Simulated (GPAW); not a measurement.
**ZrPbO3: relaxation of cell and atoms with PBEsol**

The system is ZrPbO3.

```xyz
5
Lattice="4.2089 0.0000 0.0000 0.0000 4.2089 0.0000 0.0000 0.0000 4.2089" Properties=species:S:1:pos:R:3 pbc="T T T"
Pb    2.1045    2.1045    2.1045
Zr    0.0000    0.0000    0.0000
O     0.0000    2.1045    0.0000
O     0.0000    0.0000    2.1045
O     2.1045    0.0000    0.0000
```

The cell is a database's computed one.

```json
{
  "Program": "GPAW 26.7.0",
  "Task": "relaxation of cell and atoms",
  "Functional": "PBEsol",
  "Potentials or basis": "PAW data sets generated in the run's folder for this functional",
  "Cutoff": "800 eV",
  "Basis": "pw",
  "k mesh": "6 × 6 × 6",
  "Occupations": "fermi-dirac, width 0.05 eV",
  "Spin": "no spin polarisation",
  "Target pressure": "20 GPa",
  "Maxiter": "150",
  "Optimizer": "BFGS",
  "Fmax": "0.02 eV/Å",
  "Max steps": "60",
  "Convergence": "density=1e-05 forces=0.0001"
}
```

```json
{
 "Relaxed volume": "12.82 Å³/atom",
 "Relaxed cell": "a = 4.002 Å, b = 4.002 Å, c = 4.002 Å, α = 90.00°, β = 90.00°, γ = 90.00°",
 "Space group after relaxing (to 0.05 Å)": "Pm-3m (No. 221)",
 "Energy change on relaxing (the enthalpy is what falls)": "+53.5 meV/atom",
 "Ionic steps": "5",
 "Pressure after relaxing": "20.0 GPa",
 "Band gap on the k mesh": "2.32 eV, direct"
}
```

Step by step:
```tsv
step	energy change (eV)	largest force (eV/Å)	pressure (GPa)	volume (Å³)
1	0.0000	0.0000	-8.34	74.56
2	-0.0696	0.0000	-5.18	72.89
3	0.2017	0.0000	17.87	64.65
4	0.2766	0.0000	20.28	64.02
5	0.2674	0.0000	20.00	64.10
```

Final structure:
```xyz
5
Lattice="4.0020 0.0000 0.0000 0.0000 4.0020 0.0000 0.0000 0.0000 4.0020" Properties=species:S:1:pos:R:3 pbc="T T T"
Pb    2.0010    2.0010    2.0010
Zr    0.0000    0.0000    0.0000
O     0.0000    2.0010    0.0000
O     0.0000    0.0000    2.0010
O     2.0010    0.0000    0.0000
```

Levels at points of the mesh, in eV from the valence-band top:
| k point | band 19 | band 20 | band 21 | band 22 | band 23 | band 24 | band 25 | band 26 |
| --- | --- | --- | --- | --- | --- | --- | --- | --- |
| (0.00, 0.00, 0.00) | -1.54 | -0.49 | -0.49 | -0.49 | 3.64 | 3.64 | 3.64 | 6.96 |
| (0.50, 0.00, 0.00) | -1.80 | -0.55 | -0.55 | 0.00 | 2.32 | 3.68 | 5.32 | 5.32 |
| (0.50, 0.50, 0.00) | -2.70 | -1.63 | -0.76 | -0.32 | 4.35 | 4.65 | 4.65 | 6.29 |
| (0.50, 0.50, 0.50) | -3.87 | -0.36 | -0.36 | -0.36 | 6.02 | 6.02 | 6.02 | 7.88 |

Run time: 3.2 min on 1 thread of Arm Neoverse V2, with other jobs on the host, peak memory 0.3 GiB.

Caveat: the real-space grid changes only in steps as the cell moves; spin-orbit coupling is left out, which as a rule narrows the gap of such compounds by several tenths of an eV. A k mesh can miss the band edges.
